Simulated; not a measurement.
TiO2 (I4/m) from a database structure at its r2SCAN geometry, run in a plane-wave code at 2 levels of theory. Spin-unpolarised throughout; all numbers are computed.

The HSE06 input:
```yaml
crystal:
  lattice:
    - [-4.3485936917, 4.3485936917, 1.8812270792]
    - [4.3485936917, -4.3485936917, 1.8812270792]
    - [4.3485936917, 4.3485936917, -1.8812270792]
  atoms:
    - { symbol: Ti, position: [0.291154699, 0.0014884695, 0.2926431685] }
    - { symbol: Ti, position: [0.0014884695, 0.708845301, 0.7103337705] }
    - { symbol: Ti, position: [0.9985115305, 0.291154699, 0.2896662295] }
    - { symbol: Ti, position: [0.708845301, 0.9985115305, 0.7073568315] }
    - { symbol: O, position: [0.4994074301, 0.1512441269, 0.650651557] }
    - { symbol: O, position: [0.1605493403, 0.8403038423, 0.0008531826] }
    - { symbol: O, position: [0.1512441269, 0.5005925699, 0.6518366967] }
    - { symbol: O, position: [0.1596961577, 0.1605493403, 0.320245498] }
    - { symbol: O, position: [0.8403038423, 0.8394506597, 0.679754502] }
    - { symbol: O, position: [0.8487558731, 0.4994074301, 0.3481633033] }
    - { symbol: O, position: [0.8394506597, 0.1596961577, 0.9991468174] }
    - { symbol: O, position: [0.5005925699, 0.8487558731, 0.349348443] }
kpoints:
  mp_grid: { grid: [4, 4, 4] }
  band_path:
    path:
      - [0.0, 0.0, 0.0]
      - [-0.5, 0.5, 0.0]
      - [-0.5, 0.5, 0.5]
      - [-0.2967869558, -0.2967869558, 0.2967869558]
      - [-0.7032130442, 0.2967869558, 0.7032130442]
      - [-0.75, 0.25, 0.25]
      - [-0.5, 0.0, 0.5]
      - [-0.05, 0.05, 0.05]
    npoints: 1
hamiltonian:
  xc: hse06
scf:
  occupations: { method: fixed }
  n_extra_bands: 7
output:
  forces: true
  stress: true
  eigenvalues: true
```

Main results, then, where recorded, the levels near the gap in eV from the Fermi energy (columns number the bands from 0), one row a point of the path (Γ, X, M, Z, Z₀, P, N, M–Γ (0.90)):
```
Crystal: 12 atoms, lattice volume = 142.298 Å³
Symmetry: 8 space group operations
Space group: I4/m (ITA 87)
```
```
Basis set: ecut = 420 eV, 2779 PW (Γ)
k-points: 14 of 64
SCF 1 stopped early in 5 iterations: F = -14554.579939 eV  dr2 = 7.09e-5
Exchange kernel: α = 0.2500, screened, ω = 0.2079 Å⁻¹, Wigner–Seitz truncation, v(0) = 1040.5221 eV·Å³, q-mesh 4×4×4
SCF 2 stopped early in 8 iterations: F = -14551.424295 eV  dr2 = 7.90e-6
hybrid outer 1: dexx = +1.266e-1 eV, tail = 3.47e-4 eV
SCF 3 converged in 9 iterations: F = -14551.423374 eV  dr2 = 9.82e-10
hybrid outer 2: dexx = +2.708e-5 eV, tail = 1.99e-7 eV, Δε = 5.73e-3 eV, ΔF = 1.09e-2 eV/Å
SCF 4 converged in 3 iterations: F = -14551.423376 eV  dr2 = 1.58e-9
hybrid outer 3: dexx = +2.848e-8 eV, tail = 4.34e-9 eV, Δε = 2.25e-4 eV, ΔF = 3.87e-4 eV/Å
Free energy (F): -14551.423376 eV
Fermi energy:    5.893907 eV
--- Forces (eV/Å), atoms counted from 1 ---
  atom   1  Ti      0.01220    -0.28235      0.00000
  atom   2  Ti      0.28235      0.01220      0.00000
  atom   3  Ti    -0.28235    -0.01220      0.00000
  atom   4  Ti    -0.01220      0.28235      0.00000
  atom   5  O     -0.04108    -0.00164      0.00000
  atom   6  O       0.05328    -0.07918      0.00000
  atom   7  O       0.00164    -0.04108      0.00000
  atom   8  O     -0.07918    -0.05328      0.00000
  atom   9  O       0.07918      0.05328      0.00000
  atom  10  O     -0.00164      0.04108      0.00000
  atom  11  O     -0.05328      0.07918      0.00000
  atom  12  O       0.04108      0.00164      0.00000
--- Stress (GPa, compression-positive) ---
       -2.871992       0.000000       0.000000
        0.000000      -2.871992       0.000000
        0.000000       0.000000      -1.457330
  P = ⅓ Tr σ = -2.4004 GPa (-24.004 kbar)
```
```tsv
band_43	band_44	band_45	band_46	band_47	band_48	band_49	band_50
-1.299	-1.076	-1.076	-0.994	-0.747	3.109	4.635	4.635
-1.420	-1.322	-1.063	-1.018	-0.720	3.823	4.109	4.313
-1.477	-1.391	-1.296	-1.296	0.000	4.458	4.498	4.498
-1.314	-1.035	-0.526	-0.526	-0.326	4.200	4.801	4.801
-1.314	-1.035	-0.526	-0.526	-0.326	4.200	4.801	4.801
-1.291	-1.291	-1.199	-1.060	-0.226	4.158	4.743	4.743
-1.133	-0.872	-0.803	-0.756	-0.405	4.393	4.794	4.889
-1.300	-1.098	-1.084	-0.995	-0.729	3.131	4.623	4.632
```

With HSE06 the valence top lies at M and the conduction bottom at Γ, 3.11 eV higher; the smallest vertical gap, at Γ, is 3.86 eV.

**Question.** Another run on the same cell gave
```
Basis set: ecut = 420 eV, 2779 PW (Γ)
k-points: 14 of 64
SCF 1 stopped early in 5 iterations: F = -14554.576070 eV  dr2 = 7.08e-5
SCF 2 stopped early in 8 iterations: F = -14553.070288 eV  dr2 = 1.30e-5
hybrid outer 1: dexx = +1.578e-1 eV, tail = 4.41e-4 eV
SCF 3 converged in 9 iterations: F = -14553.070174 eV  dr2 = 5.10e-10
hybrid outer 2: dexx = +5.488e-5 eV, tail = 3.31e-7 eV, Δε = 8.52e-3 eV, ΔF = 1.16e-2 eV/Å
SCF 4 converged in 2 iterations: F = -14553.070178 eV  dr2 = 6.43e-9
hybrid outer 3: dexx = +3.551e-8 eV, tail = 1.59e-8 eV, Δε = 2.49e-4 eV, ΔF = 2.82e-4 eV/Å
Free energy (F): -14553.070178 eV
Fermi energy:    5.506795 eV
--- Forces (eV/Å), atoms counted from 1 ---
  atom   1  Ti      0.01287    -0.28991      0.00000
  atom   2  Ti      0.28991      0.01287      0.00000
  atom   3  Ti    -0.28991    -0.01287      0.00000
  atom   4  Ti    -0.01287      0.28991      0.00000
  atom   5  O     -0.04168    -0.00140      0.00000
  atom   6  O       0.05138    -0.07875      0.00000
  atom   7  O       0.00140    -0.04168      0.00000
  atom   8  O     -0.07875    -0.05138      0.00000
  atom   9  O       0.07875      0.05138      0.00000
  atom  10  O     -0.00140      0.04168      0.00000
  atom  11  O     -0.05138      0.07875      0.00000
  atom  12  O       0.04168      0.00140      0.00000
--- Stress (GPa, compression-positive) ---
       -2.990478       0.000000       0.000000
        0.000000      -2.990478       0.000000
        0.000000       0.000000      -1.563288
  P = ⅓ Tr σ = -2.5147 GPa (-25.147 kbar)
```
```tsv
band_43	band_44	band_45	band_46	band_47	band_48	band_49	band_50
-1.309	-1.084	-1.084	-0.991	-0.752	3.851	5.395	5.395
-1.430	-1.332	-1.071	-1.024	-0.733	4.575	4.865	5.068
-1.493	-1.399	-1.313	-1.313	0.000	5.216	5.259	5.259
-1.323	-1.047	-0.530	-0.530	-0.329	4.953	5.560	5.560
-1.323	-1.047	-0.530	-0.530	-0.329	4.953	5.560	5.560
-1.305	-1.305	-1.218	-1.073	-0.226	4.910	5.502	5.502
-1.143	-0.879	-0.812	-0.763	-0.409	5.149	5.555	5.651
-1.310	-1.106	-1.092	-0.992	-0.735	3.873	5.382	5.392
```
Which level of theory gave it?

**Answer.** It is PBE0, judged by the exchange loop and the size of the gap (a near hybrid could fit too), on 4×4×4; the blocks that differ from the first input, but for the band path:
```yaml
hamiltonian:
  xc: pbe0
```
PBE0 gives an indirect gap of 3.85 eV, from M to Γ; the least direct gap is 4.60 eV at Γ. With the atoms held, the mean pressure is -2.5 GPa (compression positive). The stress of a hybrid is loosely converged here.

Totals of different functionals can't be compared.

The meshes of the hybrids are coarse, so their gaps aren't converged to the digits shown.

Wall-clock times with 12 atoms in the input: PBE band structure, 4.8 s; r2SCAN relaxation, 12 s; PBE relaxation, 39 s; HSE06 single point, 63 s; PBE0 single point, 77 s. They ran on one NVIDIA H100 GPU, with 2 threads of AMD EPYC 7R13 (Zen 3). The times give a sense of scale, and aren't a controlled comparison. The hosts were shared, and the program was a development build.
